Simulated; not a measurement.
Input and command of a calculation (plane waves; scalar-relativistic PAW potentials unless the input names others):

```yaml
crystal:
  lattice:
    - [4.0596663623, 0.0, 0.0]
    - [0.0, 4.0596663623, 0.0]
    - [0.0, 0.0, 3.8972797078]
  atoms:
    - { symbol: Ba, position: [0.5, 0.5, 0.5] }
    - { symbol: Mo, position: [0.0, 0.0, 0.0] }
    - { symbol: O, position: [0.0, 0.5, 0.0] }
    - { symbol: O, position: [0.0, 0.0, 0.5] }
    - { symbol: O, position: [0.5, 0.0, 0.0] }
basis:
  ecutwfc: 420
kpoints:
  mp_grid: { grid: [10, 10, 10] }
hamiltonian:
  xc: pbe
scf:
  occupations: { method: gaussian, width: 0.1 }
  lower_state_search: light
output:
  forces: true
  eigenvalues: true
  stress: true
```

```bash
dft run input.yaml --threads 1 --pin off --max-ram 2560MiB --backend cpu --events-out ev --progress --plain --runs-dir out
```

Abridged log:
```
Basis set: ecut = 420 eV, 1261 PW (Γ), exchange–correlation on 60×60×54 points (8 copies of the dense FFT grid, shifted against one another)
Bands: 26, of which v1, the nominal top of the filled ones, is band 21 counted from 1 (20 counted from 0)
Symmetry: 16 space group operations
k-points: 126 of 1000
SCF iter   1: F=—  HF=-12612.270084 eV  |F-HF|=—  |Δ(HF+E_count)|=         —  Δρ=2.79e-3  dr2=4.24e-3  ethr=1.77e-3  ⟨swp⟩=6.1  Hψ=15012  notcnv=0
SCF iter   2: F=—  HF=-12612.270648 eV  |F-HF|=—  |Δ(HF+E_count)|=   5.63e-4  Δρ=1.19e-3  dr2=6.18e-4  ethr=1.01e-5  ⟨swp⟩=2.1  Hψ=6827  notcnv=0
SCF iter   3: F=—  HF=-12612.270668 eV  |F-HF|=—  |Δ(HF+E_count)|=   2.00e-5  Δρ=5.88e-4  dr2=2.70e-4  ethr=1.47e-6  ⟨swp⟩=2.5  Hψ=5127  notcnv=0
SCF iter   4: F=—  HF=-12612.270633 eV  |F-HF|=—  |Δ(HF+E_count)|=   3.44e-5  Δρ=1.62e-4  dr2=3.14e-5  ethr=6.43e-7  ⟨swp⟩=2.6  Hψ=5056  notcnv=0
SCF iter   5: F=—  HF=-12612.270355 eV  |F-HF|=—  |Δ(HF+E_count)|=   2.78e-4  Δρ=1.28e-4  dr2=1.06e-5  ethr=7.48e-8  ⟨swp⟩=2.0  Hψ=5699  notcnv=0
SCF iter   6: F=—  HF=-12612.270353 eV  |F-HF|=—  |Δ(HF+E_count)|=   1.87e-6  Δρ=3.65e-5  dr2=7.85e-7  ethr=2.53e-8  ⟨swp⟩=2.0  Hψ=5220  notcnv=0
SCF iter   7: F=-12612.270354 eV  HF=-12612.270354 eV  |F-HF|=2.62e-8  |Δ(HF+E_count)|=   1.64e-7  Δρ=1.21e-5  dr2=9.66e-8  ethr=2.38e-10  ⟨swp⟩=6.6  Hψ=17303  notcnv=0
SCF 1 converged in 7 iterations: F = -12612.270354 eV  dr2 = 9.66e-8
SCF converged after 7 iterations
Free energy (F): -12612.270354 eV
Harris-Foulkes:  -12612.270354 eV  (|F-HF|=2.62e-8)
Internal energy: -12612.262951 eV  (E = F + TS)
E sigma→0 (E₀):  -12612.266652 eV
Entropy (-TS):   -0.007402 eV (-1.480 meV/atom)
Fermi energy:    14.812021 eV
--- Forces (eV/Å), atoms counted from 1 ---
  atom   1  Ba     0.00000000     0.00000000     0.00000000
  atom   2  Mo     0.00000000     0.00000000     0.00000000
  atom   3  O      0.00000000     0.00000000     0.00000000
  atom   4  O      0.00000000     0.00000000     0.00000000
  atom   5  O      0.00000000     0.00000000     0.00000000
--- Stress (GPa, compression-positive) ---
        5.593378       0.000000       0.000000
        0.000000       5.593378       0.000000
        0.000000       0.000000      14.185289
  P = ⅓ Tr σ = 8.4573 GPa (84.573 kbar)
```

Apart from outputs and empty bands, the input differs from a reference run on usual settings in scf.lower_state_search: not typed → "light". The reference, at the same geometry (not necessarily relaxed), gave pressure 8.46 GPa, largest force 0.000 eV/Å, no gap on the mesh. This run converged in 7 SCF iterations (reference: 7) with an energy at zero smearing within 0.01 meV/atom of the reference's, pressure 8.46 GPa, largest force 0.000 eV/Å, no gap on the mesh.

Time: 17 s on 1 thread of Intel(R) Xeon(R) Platinum 8259CL CPU @ 2.50GHz (Skylake/Cascade Lake) (shared host), peak memory 0.58 GiB.